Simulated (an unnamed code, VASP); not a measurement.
**Two plane-wave programs on TiSi**

Contents of INCAR:

```
SYSTEM = TiSi
  ALGO = Fast
  EDIFF = 1E-6
  ENCUT = 520
  GGA = PS
  ISIF = 2
  ISMEAR = -1
  LASPH = .TRUE.
  LCHARG = .FALSE.
  LDAU = .TRUE.
  LDAUJ = 0 0
  LDAUL = 2 -1
  LDAUPRINT = 1
  LDAUTYPE = 2
  LDAUU = 2 0
  LMAXMIX = 4
  LREAL = .FALSE.
  LWAVE = .FALSE.
  NELM = 100
  PREC = Accurate
  SIGMA = 0.05
```

KPOINTS

```
k-points
0
G
  7 10 10
  0 0 0
```

File POSCAR:

```
TiSi
1.0
    3.7989490000      0.0000000000      0.0000000000
    0.0000000000      1.8066970000      2.1394810000
    0.0000000000     -1.8066970000      2.1394810000
Ti Si
1 1
Direct
    0.0000000000      0.0448360000      0.0448360000
    0.5000000000      0.5566640000      0.5566640000
```

input.yaml

```yaml
crystal:
  lattice:
    - [3.798949, 0.0, 0.0]
    - [0.0, 1.806697, 2.139481]
    - [0.0, -1.806697, 2.139481]
  atoms:
    - { symbol: Ti, position: [0.0, 0.044836, 0.044836] }
    - { symbol: Si, position: [0.5, 0.556664, 0.556664] }
hamiltonian:
  xc: pbesol
  pseudopotentials: { kind: paw }
  hubbard: { sites: [{ species: Ti, l: d, u_eff: 2.0 }] }
kpoints:
  mp_grid: { grid: [7, 10, 10] }
scf:
  occupations: { method: fermi_dirac, width: 0.05 }
output:
  forces: true
  stress: true
  eigenvalues: true
```

The cell comes from a database or a generator and needn't be the stable form of this composition.

Alike in both runs: task single point; functional PBEsol; k mesh 7 × 10 × 10; occupations fermi-dirac, width 0.05 eV; no spin polarisation; Hubbard terms Ti d U = 2 eV.

```csv
,VASP,unnamed code
version,VASP 6.6.1,unnamed code
potentials or method,"VASP PAW PBE potentials, release 64 (Ti_sv, Si)",unnamed-code PAW
plane-wave cutoff (eV),520,420
valence electrons in the cell,16,16
```

|  | VASP | unnamed code | unnamed code less VASP |
| --- | --- | --- | --- |
| gap on the k mesh at the Fermi level (eV) | none | none | - |
| pressure (GPa) | -1.1 | -1.8 | -0.66 |
| largest component of the traceless stress (GPa) | 1.00 | 0.96 | -0.042 |
| rms of the force components (eV/Å) | 0.029 | 0.028 | -0.0009 |

The programs project onto different local orbitals, so the same U acts differently. Atom by atom the forces differ by 0.001 eV/Å (rms over components). A gap of «none» marks a metal or a gap that the smearing closes.

Caveats: U without spin polarisation on a metal has little footing; the U is typed as a test and isn't derived for this compound; the PAW data sets were made with another functional, which shifts forces and pressure a little (VASP); the PAW data sets come from PBE, with cores solved anew for the run's functional, which leaves a small shift of forces and pressure (unnamed code).

How long it took:

|  | VASP | unnamed code |
| --- | --- | --- |
| wall time | not given | 4.8 s |
| run on | 1 core | 2 threads |
| processor | Intel Xeon Platinum 8488C (Sapphire Rapids) | Arm Neoverse V1 |
| launch command | `mpirun -np 1 vasp_std > vasp.out` | `dft run input.yaml --threads 2 --pin off --max-ram 5632MiB --backend cpu --events-out ev --progress --plain --runs-dir out` |

Each run was timed once on a host shared with other jobs, which can slow it. A time includes anything else that the run computed. The unnamed code was a development build. These times show the scale of the cost.
